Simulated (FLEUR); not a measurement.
# SnS (Cmcm) in FLEUR: band structure with PBEsol

Aim: the band structure of SnS with PBEsol.

Everything below comes from runs of FLEUR MaX-R8.1 (later development tree). Logs are shortened: lines on timing, memory, paths and dates and some standing lists are left out, and cuts for length are marked.

### 1 The crystal as given

It takes space group Cmcm (No. 63, orthorhombic). The conventional cell has a = 4.148 Å, b = 11.480 Å, c = 4.177 Å, α = 90.00°, β = 90.00°, γ = 90.00°. Sn (site symmetry m2m) has 5 S at 2.63 to 2.96 Å as nearest neighbours. S (site symmetry m2m) is surrounded by 5 Sn at 2.63 to 2.96 Å.

Measurements of this composition are mostly on another form, of space group No. 62.

### 2 Band structure, PBEsol

The input, inp.xml:

```xml
<?xml version="1.0" encoding="UTF-8" standalone="no"?>
<fleurInput fleurInputVersion="0.39">
   <comment>
      SnS                                                                                                 
   </comment>
   <calculationSetup>
      <cutoffs Kmax="4.69" Gmax="14.5" GmaxXC="14.5" numbands="0"/>
      <scfLoop itmax="60" minDistance="0.00001" maxIterBroyd="15" imix="Anderson" alpha="0.05" precondParam="0.0" spinf="2.0" sdNocoIR="T"/>
      <coreElectrons ctail="T" frcor="F" kcrel="0" coretail_lmax="0"/>
      <xcFunctional name="PBEs" relativisticCorrections="F"/>
      <magnetism jspins="1"/>
      <soc l_soc="F" theta="0.0" phi="0.0" spav="F"/>
      <expertModes spex="0" secvar="F"/>
      <geometryOptimization l_f="F" forcealpha="1.0" forcemix="BFGS" epsdisp="0.00001" epsforce="0.00001"/>
      <ldaU l_linMix="F" mixParam="0.05" spinf="1.0"/>
   </calculationSetup>
   <cell>
      <bzIntegration valenceElectrons="56.0" mode="hist" fermiSmearingEnergy="0.00183747">
         <kPointListSelection listName="default-1"/>
         <!-- k-points included here -->
         <xi:include xmlns:xi="http://www.w3.org/2001/XInclude" href="kpts.xml"> </xi:include>
      </bzIntegration>
      <!-- symmetry operations included here -->
      <xi:include xmlns:xi="http://www.w3.org/2001/XInclude" href="sym.xml"> </xi:include>
      <bulkLattice scale="1.0">
         <bravaisMatrix>
[... 35 lines left out ...]
         <lo type="SCLO" l="2" n="3" eDeriv="2"/>
         <lo type="SCLO" l="3" n="4" eDeriv="2"/>
      </species>
   </atomSpecies>
   <atomGroups>
      <atomGroup species="Tin (Sn)">
         <relPos label="                   1">3.000/25.000 -3.000/25.000 -1.000/4.000</relPos>
         <relPos label="                   2">-3.000/25.000 3.000/25.000 1.000/4.000</relPos>
         <force calculate="T" relaxXYZ="TTT"/>
      </atomGroup>
      <atomGroup species="Sulfur (S)">
         <relPos label="                   3">.3490000000 -.3490000000 -1.000/4.000</relPos>
         <relPos label="                   4">-.3490000000 .3490000000 1.000/4.000</relPos>
         <force calculate="T" relaxXYZ="TTT"/>
      </atomGroup>
   </atomGroups>
   <output dos="F" band="F" slice="F">
      <checks vchk="F" cdinf="F"/>
      <bandDOS minEnergy="-.5*Htr" maxEnergy="0.5*Htr" sigma="0.015" storeEVData="T"/>
      <vacuumDOS vacdos="F" integ="F" star="F" nstars="0" locx1="0.0" locy1="0.0" locx2="0.0" locy2="0.0" nstm="0" tworkf="0.0"/>
      <unfoldingBand unfoldBand="F" supercellX="1" supercellY="1" supercellZ="1"/>
      <plotting iplot="0" polar="F">
         <plot TwoD="T" vec1="  1.0  0.0  0.0" vec2="  0.0  1.0  0.0" vec3="  0.0  0.0  1.0" zero="  0.0  0.0  0.0" file="plot"/>
      </plotting>
      <chargeDensitySlicing numkpt="0" minEigenval="0.0" maxEigenval="0.0" nnne="0" pallst="F"/>
      <specialOutput eonly="F"/>
      <moessbauerParams electricFieldGradient="T" isomerShift="T" coreHyperfine="T" valenceHyperfine="T"/>
      <magneticCircularDichroism mcd="F" energyLo="-10.0" energyUp="0.0"/>
   </output>
  <!-- We include the file relax.xml here to enable relaxations (see documentation) -->
  <xi:include xmlns:xi="http://www.w3.org/2001/XInclude" href="relax.xml"> <xi:fallback/> </xi:include>
</fleurInput>
```

The input, crystal.txt:

```
SnS
&input cartesian=F /
2.0740000000  -5.7400000000  0.0000000000
2.0740000000  5.7400000000  0.0000000000
0.0000000000  0.0000000000  4.1770000000
1.8897261246
1.0 1.0 1.0

4
50 0.1200000000  0.8800000000  0.7500000000
50 0.8800000000  0.1200000000  0.2500000000
16 0.3490000000  0.6510000000  0.7500000000
16 0.6510000000  0.3490000000  0.2500000000

&kpt div1=7 div2=7 div3=7 gamma=T /
```

The input, inp.xml (bands):

```
<?xml version="1.0" encoding="UTF-8" standalone="no"?>
<fleurInput fleurInputVersion="0.39">
   <comment>
      SnS                                                                                                 
   </comment>
   <calculationSetup>
      <cutoffs Kmax="4.69" Gmax="14.5" GmaxXC="14.5" numbands="0"/>
      <scfLoop itmax="60" minDistance="0.00001" maxIterBroyd="15" imix="Anderson" alpha="0.05" precondParam="0.0" spinf="2.0" sdNocoIR="T"/>
      <coreElectrons ctail="T" frcor="F" kcrel="0" coretail_lmax="0"/>
      <xcFunctional name="PBEs" relativisticCorrections="F"/>
      <magnetism jspins="1"/>
      <soc l_soc="F" theta="0.0" phi="0.0" spav="F"/>
      <expertModes spex="0" secvar="F"/>
      <geometryOptimization l_f="F" forcealpha="1.0" forcemix="BFGS" epsdisp="0.00001" epsforce="0.00001"/>
      <ldaU l_linMix="F" mixParam="0.05" spinf="1.0"/>
   </calculationSetup>
   <cell>
      <bzIntegration valenceElectrons="56.0" mode="hist" fermiSmearingEnergy="0.00183747">
         <kPointListSelection listName="path-1"/>
         <!-- k-points included here -->
         <xi:include xmlns:xi="http://www.w3.org/2001/XInclude" href="kpts.xml"> </xi:include>
      </bzIntegration>
      <!-- symmetry operations included here -->
      <xi:include xmlns:xi="http://www.w3.org/2001/XInclude" href="sym.xml"> </xi:include>
      <bulkLattice scale="1.0">
         <bravaisMatrix>
[... 34 lines left out ...]
         <lo type="SCLO" l="1" n="3" eDeriv="2"/>
         <lo type="SCLO" l="2" n="3" eDeriv="2"/>
         <lo type="SCLO" l="3" n="4" eDeriv="2"/>
      </species>
   </atomSpecies>
   <atomGroups>
      <atomGroup species="Tin (Sn)">
         <relPos label="                   1">3.000/25.000 -3.000/25.000 -1.000/4.000</relPos>
         <relPos label="                   2">-3.000/25.000 3.000/25.000 1.000/4.000</relPos>
         <force calculate="T" relaxXYZ="TTT"/>
      </atomGroup>
      <atomGroup species="Sulfur (S)">
         <relPos label="                   3">.3490000000 -.3490000000 -1.000/4.000</relPos>
         <relPos label="                   4">-.3490000000 .3490000000 1.000/4.000</relPos>
         <force calculate="T" relaxXYZ="TTT"/>
      </atomGroup>
   </atomGroups>
   <output dos="F" band="T" slice="F">
      <checks vchk="F" cdinf="F"/>
      <bandDOS minEnergy="-.5*Htr" maxEnergy="0.5*Htr" sigma="0.015" storeEVData="T"/>
      <vacuumDOS vacdos="F" integ="F" star="F" nstars="0" locx1="0.0" locy1="0.0" locx2="0.0" locy2="0.0" nstm="0" tworkf="0.0"/>
      <unfoldingBand unfoldBand="F" supercellX="1" supercellY="1" supercellZ="1"/>
      <plotting iplot="0" polar="F">
         <plot TwoD="T" vec1="  1.0  0.0  0.0" vec2="  0.0  1.0  0.0" vec3="  0.0  0.0  1.0" zero="  0.0  0.0  0.0" file="plot"/>
      </plotting>
      <chargeDensitySlicing numkpt="0" minEigenval="0.0" maxEigenval="0.0" nnne="0" pallst="F"/>
      <specialOutput eonly="F"/>
      <moessbauerParams electricFieldGradient="T" isomerShift="T" coreHyperfine="T" valenceHyperfine="T"/>
      <magneticCircularDichroism mcd="F" energyLo="-10.0" energyUp="0.0"/>
   </output>
  <!-- We include the file relax.xml here to enable relaxations (see documentation) -->
  <xi:include xmlns:xi="http://www.w3.org/2001/XInclude" href="relax.xml"> <xi:fallback/> </xi:include>
</fleurInput>
```

Potentials or basis: all-electron, FLAPW.

Launch:

```console
$ inpgen -f crystal.txt -profile fastHighL
$ # inp.xml edited to the form shown
$ mpirun -n 4 fleur_MPI -pe_per_kpt 1
$ mpirun -n 4 fleur_MPI -pe_per_kpt 1   # second run, on inp.xml (bands)
```

The program printed:

```text
Welcome to FLEUR        (www.flapw.de)
      MaX-Release 8.1          (www.max-centre.eu)

 ========== k-point set info ==========
 Selected k-point list: default-1
 k-point list type: mesh
 7 x 7 x 7
 Number of k points: 64

 ------------Calculation Setup---------------------------
 Number of MPI-tasks      :            4
 Number of PE/node        :            4
 Number of OMP-threads    :            1
 Using exactly            1  PE per kpt
 Using exactly            1  PE per kpt
 k-points in parallel     :            4
 pe's per k-point         :            1
 No of k-point loops      :           16
 Using exactly            1  PE per kpt
 Using exactly            1  PE per kpt
 Eigenvalue solver        :       lapack
 Number of basis functions:         1324
 Approximate size of matrices (H+S) per k-point:         0.026 GB
 --------------------------------------------------------
 Iteration:     1   Distance:       6.89093043 me/bohr^3
 Iteration:     2   Distance:       6.05535345 me/bohr^3
 Iteration:     3   Distance:       2.89882286 me/bohr^3
 Iteration:     4   Distance:       1.94851388 me/bohr^3
 Iteration:     5   Distance:       0.82960452 me/bohr^3
 Iteration:     6   Distance:       0.29205876 me/bohr^3
 Iteration:     7   Distance:       0.23985284 me/bohr^3
 Iteration:     8   Distance:       0.06567609 me/bohr^3
 Iteration:     9   Distance:       0.01319507 me/bohr^3
 Iteration:    10   Distance:       0.01240106 me/bohr^3
 Iteration:    11   Distance:       0.00213180 me/bohr^3
 Iteration:    12   Distance:       0.00138550 me/bohr^3
 Iteration:    13   Distance:       0.00066763 me/bohr^3
 Iteration:    14   Distance:       0.00006523 me/bohr^3
 Iteration:    15   Distance:       0.00007282 me/bohr^3
 Iteration:    16   Distance:       0.00006354 me/bohr^3
 Iteration:    17   Distance:       0.00003444 me/bohr^3
 Iteration:    18   Distance:       0.00001025 me/bohr^3
 Iteration:    19   Distance:       0.00000458 me/bohr^3

 ********************************************************************
 Run finished successfully
 Stop message:
   all done
 ********************************************************************
```

Wall time 3.4 min (4 MPI ranks of Intel Xeon Platinum 8488C (Sapphire Rapids), shared host).

What came out:

- Free energy: -357827.0258 eV
- Band gap on the k mesh: 0.79 eV, indirect (least direct gap 0.91 eV)
- Band gap along the path: 0.59 eV, indirect (least direct gap 0.77 eV)
- Valence electrons inside the program's atomic spheres: Sn 19.75; S 4.10 (radii Sn 2.51, S 2.09 bohr)

Levels at the corners of the path, in eV from the valence-band top:
| point | band 26 | band 27 | band 28 | band 29 | band 30 | band 31 |
| --- | --- | --- | --- | --- | --- | --- |
| Γ | -2.16 | -1.67 | -0.51 | 3.77 | 3.89 | 4.05 |
| X | -1.74 | -1.28 | 0.00 | 1.23 | 1.25 | 1.95 |
| S | -1.73 | -0.78 | -0.17 | 1.43 | 1.46 | 1.49 |
| R | -3.67 | -1.68 | -1.68 | 2.58 | 2.58 | 4.46 |
| A | -3.06 | -1.77 | -1.77 | 2.47 | 2.47 | 4.68 |
| Z | -1.76 | -0.37 | -0.37 | 1.21 | 1.21 | 1.99 |
| Γ | -2.16 | -1.67 | -0.51 | 3.77 | 3.89 | 4.05 |
| Y | -1.93 | -1.65 | -0.58 | 0.59 | 3.35 | 3.91 |
| X1 | -1.74 | -1.28 | 0.00 | 1.23 | 1.25 | 1.95 |
| A1 | -3.06 | -1.77 | -1.77 | 2.47 | 2.47 | 4.68 |
| T | -1.70 | -1.05 | -1.05 | 1.87 | 1.87 | 2.54 |
| Y | -1.93 | -1.65 | -0.58 | 0.59 | 3.35 | 3.91 |
| Z | -1.76 | -0.37 | -0.37 | 1.21 | 1.21 | 1.99 |
| T | -1.70 | -1.05 | -1.05 | 1.87 | 1.87 | 2.54 |

Core levels (eV from the Fermi level):
```
atom                                                                                                                             levels
1 Sn  1s1/2 -28976.3, 2s1/2 -4369.9, 2p1/2 -4082.2, 2p3/2 -3851.7, 3s1/2 -839.7, 3p1/2 -722.8, 3p3/2 -680.7, 3d3/2 -474.0, 3d5/2 -465.3
2 Sn  1s1/2 -28976.3, 2s1/2 -4369.9, 2p1/2 -4082.2, 2p3/2 -3851.7, 3s1/2 -839.7, 3p1/2 -722.8, 3p3/2 -680.7, 3d3/2 -474.0, 3d5/2 -465.3
 3 S                                                                            1s1/2 -2395.4, 2s1/2 -205.2, 2p1/2 -151.1, 2p3/2 -149.8
 4 S                                                                            1s1/2 -2395.4, 2s1/2 -205.2, 2p1/2 -151.1, 2p3/2 -149.8
```

Caveat: spin-orbit coupling is left out, which moves the levels of the heavy elements; the mesh misses the band edges, which the band path finds closer together; the cell was measured hot, at 905 K.
